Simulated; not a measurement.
A relaxation computed with an electronic-structure code, from input to last step.

```yaml
crystal:
  lattice:
    - [0.0, 5.5051169668, -5.5051169668]
    - [5.5051169668, 5.5051169668, 0.0]
    - [5.5051169668, 0.0, -5.5051169668]
  atoms:
    - { symbol: Ga, position: [0.0050630682, 0.0027327222, 0.5117801738], spin: 0.2 }
    - { symbol: Ga, position: [0.0, 0.5, 0.5] }
    - { symbol: Ga, position: [0.5, 0.0, 0.5] }
    - { symbol: Ga, position: [0.5, 0.5, 0.5] }
    - { symbol: Ga, position: [-0.0032446775, 0.0079642087, 0.9901328321], spin: 0.2 }
    - { symbol: Ga, position: [0.0073557314, 0.499416179, 1.0004924459], spin: 0.2 }
    - { symbol: Ga, position: [0.4991212476, 0.0020618175, 1.0008319803], spin: 0.2 }
    - { symbol: Ga, position: [0.5, 0.5, 1.0] }
    - { symbol: C, position: [0.1346167418, 0.126590367, 0.1128914296], spin: 0.2 }
    - { symbol: P, position: [0.125, 0.625, 0.125] }
    - { symbol: P, position: [0.625, 0.125, 0.125] }
    - { symbol: P, position: [0.625, 0.625, 0.125] }
    - { symbol: P, position: [0.125, 0.125, 0.625] }
    - { symbol: P, position: [0.125, 0.625, 0.625] }
    - { symbol: P, position: [0.625, 0.125, 0.625] }
    - { symbol: P, position: [0.625, 0.625, 0.625] }
  host:
    lattice:
      - [0.0, 2.7525584834, 2.7525584834]
      - [2.7525584834, 0.0, 2.7525584834]
      - [2.7525584834, 2.7525584834, 0.0]
    atoms:
      - { symbol: Ga, position: [0.0, 0.0, 0.0] }
      - { symbol: P, position: [0.75, 0.75, 0.75] }
basis:
  ecutwfc: 420
  xc_grid: 2
kpoints:
  mp_grid: { grid: [2, 2, 2], shift: [0.0, 0.0, 0.0] }
hamiltonian:
  xc: pbe
scf:
  occupations: { method: gaussian, width: 0.01 }
output:
  forces: true
  stress: false
  eigenvalues: true
  populations: true
  charged_corrections:
    defect_position: [0.125, 0.125, 0.125]
    epsilon: [[12.8536, 0.0, 0.0], [0.0, 12.8536, 0.0], [0.0, 0.0, 12.8536]]
magnetization:
  spin_polarized: true
relax:
  adjacent_minimum: "off"
  f_tol: 0.025
  max_steps: 45
```

```bash
dft run input.yaml --threads 4 --pin off --max-ram 8192MiB --backend cpu --events-out ev --progress --plain --runs-dir out
```

Method: DFT PBE, scalar-relativistic, plane waves, PAW.

The cell holds a point defect: C on a P site (c), neutral.

Of 8 frames 8 are shown, positions in Å and forces in eV/Å; the SCF threshold varies from step to step. The mark taken_back stands on steps that the optimiser undid.

```xyz
16
Lattice="0.0000 5.5051 -5.5051 5.5051 5.5051 0.0000 5.5051 0.0000 -5.5051" Properties=species:S:1:pos:R:3:forces:R:3 pbc="T T T" step=1 free_energy_over_end_meV_per_atom=96.21
Ga    2.8325    0.0429   -2.8453   -1.6394    0.0621    1.7920
Ga    5.5051    2.7526   -2.7526    0.0910    0.1111    0.1452
Ga    2.7526    2.7526   -5.5051   -0.1098    0.1320   -0.1538
Ga    5.5051    5.5051   -5.5051   -0.0866    0.0042    0.0398
Ga    5.4946    0.0260   -5.4329    1.2650    0.7533   -1.8515
Ga    8.2572    2.7898   -5.5483   -1.1383   -1.5364   -0.8000
Ga    5.5210    2.7591   -8.2574    0.9668   -1.3124    1.2396
Ga    8.2577    5.5051   -8.2577    0.0622    0.0322   -0.0353
C     1.3184    1.4380   -1.3626    0.0221    0.1312    0.0892
P     4.1288    4.1288   -1.3763    0.2607    0.3139   -0.0012
P     1.3763    4.1288   -4.1288    0.1192    0.0237    0.0434
P     4.1288    6.8814   -4.1288   -0.0820    0.1800   -0.1355
P     4.1288    1.3763   -4.1288    0.2663    0.7701   -0.2436
P     6.8814    4.1288   -4.1288    0.0526    0.1711    0.0165
P     4.1288    4.1288   -6.8814   -0.0623    0.2024   -0.1426
P     6.8814    6.8814   -6.8814    0.0127   -0.0382   -0.0022
16
Lattice="0.0000 5.5051 -5.5051 5.5051 5.5051 0.0000 5.5051 0.0000 -5.5051" Properties=species:S:1:pos:R:3:forces:R:3 pbc="T T T" step=2 free_energy_over_end_meV_per_atom=21.38
Ga    2.7110    0.1147   -2.7166   -0.8348    0.2595    0.8966
Ga    5.5097    2.7661   -2.7446   -0.0956    0.1001   -0.1177
Ga    2.7470    2.7685   -5.5144    0.0844    0.1130    0.1405
Ga    5.4966    5.5076   -5.5008   -0.0824   -0.1225    0.0873
Ga    5.5978    0.1177   -5.5665    0.6632    0.4546   -0.8782
Ga    8.1659    2.6786   -5.6282   -0.5713   -0.7799   -0.4695
Ga    5.6078    2.6597   -8.1611    0.5570   -0.6236    0.5594
Ga    8.2654    5.5077   -8.2643    0.0757   -0.1235   -0.1072
C     1.3476    1.4146   -1.3636    0.0350   -0.0557    0.0240
P     4.1236    4.1316   -1.3534    0.1452    0.1730   -0.0839
P     1.3533    4.1350   -4.1274    0.1383    0.0070   -0.0157
P     4.1295    6.9091   -4.1310   -0.0549    0.0124   -0.0254
P     4.1273    1.3678   -4.1281    0.0995    0.3940   -0.1215
P     6.9002    4.1339   -4.1349   -0.0998    0.0803    0.0834
P     4.1338    4.1351   -6.9044   -0.0846    0.0837    0.0447
P     6.8822    6.8778   -6.8819    0.0251    0.0274   -0.0168
16
Lattice="0.0000 5.5051 -5.5051 5.5051 5.5051 0.0000 5.5051 0.0000 -5.5051" Properties=species:S:1:pos:R:3:forces:R:3 pbc="T T T" step=3 free_energy_over_end_meV_per_atom=1.92
Ga    2.5935    0.2065   -2.5904    0.0799   -0.2961   -0.0907
Ga    5.4875    2.7782   -2.7703   -0.0065    0.0214   -0.0724
Ga    2.7663    2.7817   -5.4839    0.1035    0.0184   -0.0338
Ga    5.4871    5.4913   -5.4887    0.0204   -0.0193   -0.0469
Ga    5.6950    0.1980   -5.6783   -0.3177   -0.3205    0.2162
Ga    8.0919    2.5865   -5.7025    0.1652    0.2162    0.2752
Ga    5.6868    2.5867   -8.0928   -0.2464    0.2142   -0.1513
Ga    8.2753    5.4876   -8.2822    0.1010   -0.0390   -0.0681
C     1.3684    1.3815   -1.3732    0.1387    0.1357   -0.1284
P     4.1327    4.1410   -1.3514   -0.0286    0.0260    0.0146
P     1.3511    4.1400   -4.1381   -0.0276    0.0076    0.0853
P     4.1268    6.9159   -4.1293   -0.0258    0.0092    0.0110
P     4.1253    1.3574   -4.1296    0.0629    0.1034   -0.0268
P     6.9036    4.1429   -4.1190    0.0204   -0.0315   -0.0591
P     4.1192    4.1413   -6.9062    0.0614   -0.0219   -0.0006
P     6.8879    6.8890   -6.8857   -0.1009   -0.0238    0.0758
16
Lattice="0.0000 5.5051 -5.5051 5.5051 5.5051 0.0000 5.5051 0.0000 -5.5051" Properties=species:S:1:pos:R:3:forces:R:3 pbc="T T T" step=4 free_energy_over_end_meV_per_atom=0.12
Ga    2.5919    0.1660   -2.5906   -0.0110    0.0511   -0.0008
Ga    5.4877    2.7785   -2.7805    0.0153   -0.0197   -0.0310
Ga    2.7781    2.7824   -5.4863    0.0254   -0.0298   -0.0269
Ga    5.4962    5.5000   -5.5015   -0.0083   -0.0407    0.0268
Ga    5.6613    0.1650   -5.6680    0.0546    0.0656   -0.0294
Ga    8.1036    2.6063   -5.6664   -0.0500   -0.0580   -0.0445
Ga    5.6653    2.6110   -8.1023    0.0551   -0.0696    0.0374
Ga    8.2863    5.4889   -8.2906    0.0108    0.0087   -0.0110
C     1.3745    1.3907   -1.3739   -0.0191    0.0043    0.0062
P     4.1273    4.1387   -1.3538   -0.0056    0.0084    0.0017
P     1.3523    4.1410   -4.1320   -0.0165    0.0056    0.0192
P     4.1314    6.9179   -4.1297   -0.0047   -0.0004    0.0022
P     4.1266    1.3609   -4.1285   -0.0223    0.0077    0.0266
P     6.9022    4.1429   -4.1277   -0.0128    0.0200    0.0102
P     4.1283    4.1412   -6.9044   -0.0170    0.0228    0.0170
P     6.8856    6.8940   -6.8852    0.0061    0.0238   -0.0038
16
Lattice="0.0000 5.5051 -5.5051 5.5051 5.5051 0.0000 5.5051 0.0000 -5.5051" Properties=species:S:1:pos:R:3:forces:R:3 pbc="T T T" step=5 free_energy_over_end_meV_per_atom=0.50 taken_back
Ga    2.5850    0.1756   -2.5854   -0.0598    0.0653    0.0542
Ga    5.5013    2.7682   -2.7923   -0.0800    0.0859    0.1121
Ga    2.7890    2.7680   -5.5009   -0.1183    0.0801    0.1108
Ga    5.5012    5.4859   -5.5020   -0.0734    0.1249    0.0804
Ga    5.6659    0.1627   -5.6655   -0.0296    0.0626    0.0222
Ga    8.1038    2.6077   -5.6697   -0.0651    0.0090    0.0268
Ga    5.6639    2.6085   -8.1033   -0.0384   -0.0032    0.0641
Ga    8.2972    5.4819   -8.2998   -0.0490    0.0396    0.0509
C     1.3581    1.4013   -1.3621    0.0961   -0.0574   -0.0778
P     4.1309    4.1413   -1.3543    0.0539   -0.0657   -0.0653
P     1.3479    4.1386   -4.1268    0.0872   -0.0503   -0.0805
P     4.1280    6.9236   -4.1332    0.0722   -0.0569   -0.0534
P     4.1185    1.3628   -4.1183    0.0505   -0.0468   -0.0563
P     6.9021    4.1531   -4.1220    0.0637   -0.0616   -0.0512
P     4.1167    4.1528   -6.8972    0.0684   -0.0541   -0.0941
P     6.8892    6.8934   -6.8885    0.0216   -0.0713   -0.0428
16
Lattice="0.0000 5.5051 -5.5051 5.5051 5.5051 0.0000 5.5051 0.0000 -5.5051" Properties=species:S:1:pos:R:3:forces:R:3 pbc="T T T" step=6 free_energy_over_end_meV_per_atom=0.01
Ga    2.5919    0.1740   -2.5926   -0.0037   -0.0064    0.0052
Ga    5.4907    2.7792   -2.7824    0.0041   -0.0038    0.0116
Ga    2.7791    2.7805   -5.4908   -0.0051   -0.0068   -0.0096
Ga    5.4933    5.4935   -5.4963   -0.0014   -0.0091    0.0055
Ga    5.6671    0.1721   -5.6674   -0.0031   -0.0136    0.0005
Ga    8.0997    2.6019   -5.6708   -0.0034    0.0023    0.0025
Ga    5.6673    2.6029   -8.0995    0.0036   -0.0015    0.0046
Ga    8.2878    5.4883   -8.2909    0.0006   -0.0097    0.0063
C     1.3731    1.3903   -1.3738    0.0020    0.0059   -0.0053
P     4.1287    4.1399   -1.3530    0.0027    0.0097   -0.0006
P     1.3512    4.1392   -4.1293   -0.0025    0.0112   -0.0050
P     4.1298    6.9178   -4.1307   -0.0002    0.0027   -0.0029
P     4.1253    1.3652   -4.1265    0.0016   -0.0008   -0.0051
P     6.9041    4.1446   -4.1271    0.0032    0.0036   -0.0054
P     4.1262    4.1437   -6.9055   -0.0028    0.0027   -0.0002
P     6.8835    6.8926   -6.8848    0.0044    0.0134   -0.0021
16
Lattice="0.0000 5.5051 -5.5051 5.5051 5.5051 0.0000 5.5051 0.0000 -5.5051" Properties=species:S:1:pos:R:3:forces:R:3 pbc="T T T" step=7 free_energy_over_end_meV_per_atom=0.00
Ga    2.5914    0.1738   -2.5922   -0.0004    0.0001   -0.0002
Ga    5.4913    2.7786   -2.7813   -0.0013   -0.0022    0.0045
Ga    2.7786    2.7795   -5.4921   -0.0012   -0.0045    0.0015
Ga    5.4929    5.4920   -5.4953   -0.0030    0.0002    0.0068
Ga    5.6674    0.1716   -5.6683   -0.0040   -0.0016    0.0034
Ga    8.0992    2.6026   -5.6706    0.0008   -0.0015    0.0085
Ga    5.6680    2.6035   -8.0996   -0.0035   -0.0041   -0.0015
Ga    8.2880    5.4874   -8.2903    0.0013   -0.0017    0.0016
C     1.3731    1.3911   -1.3741    0.0029    0.0032   -0.0059
P     4.1292    4.1407   -1.3526    0.0005    0.0009   -0.0050
P     1.3512    4.1405   -4.1305    0.0014    0.0008    0.0006
P     4.1295    6.9180   -4.1306    0.0027    0.0031   -0.0036
P     4.1255    1.3651   -4.1270    0.0002    0.0022   -0.0010
P     6.9043    4.1446   -4.1267    0.0012    0.0009   -0.0053
P     4.1255    4.1439   -6.9055    0.0028    0.0023   -0.0024
P     6.8835    6.8927   -6.8847   -0.0003    0.0020   -0.0020
16
Lattice="0.0000 5.5051 -5.5051 5.5051 5.5051 0.0000 5.5051 0.0000 -5.5051" Properties=species:S:1:pos:R:3:forces:R:3 pbc="T T T" step=8 free_energy_over_end_meV_per_atom=0.00
Ga    2.5913    0.1738   -2.5924   -0.0004    0.0006    0.0000
Ga    5.4916    2.7780   -2.7806   -0.0007    0.0018    0.0018
Ga    2.7785    2.7787   -5.4928    0.0002    0.0003    0.0013
Ga    5.4924    5.4917   -5.4941   -0.0019    0.0000    0.0031
Ga    5.6672    0.1714   -5.6685   -0.0001    0.0006   -0.0002
Ga    8.0991    2.6026   -5.6696   -0.0002    0.0009    0.0034
Ga    5.6678    2.6032   -8.1000   -0.0016   -0.0010    0.0000
Ga    8.2885    5.4872   -8.2902   -0.0007   -0.0012    0.0017
C     1.3733    1.3917   -1.3745    0.0003   -0.0006   -0.0022
P     4.1293    4.1408   -1.3530    0.0005   -0.0005   -0.0022
P     1.3515    4.1409   -4.1308    0.0010   -0.0006    0.0004
P     4.1295    6.9187   -4.1307    0.0020    0.0005   -0.0022
P     4.1256    1.3655   -4.1272   -0.0007    0.0004    0.0000
P     6.9043    4.1446   -4.1268    0.0005   -0.0006   -0.0024
P     4.1256    4.1443   -6.9056    0.0014    0.0004   -0.0009
P     6.8833    6.8924   -6.8846    0.0002   -0.0009   -0.0016
```

The run took 2 min on 4 threads of Intel(R) Xeon(R) Processor @ 2.70GHz, on a shared host, peak memory 1.3 GiB.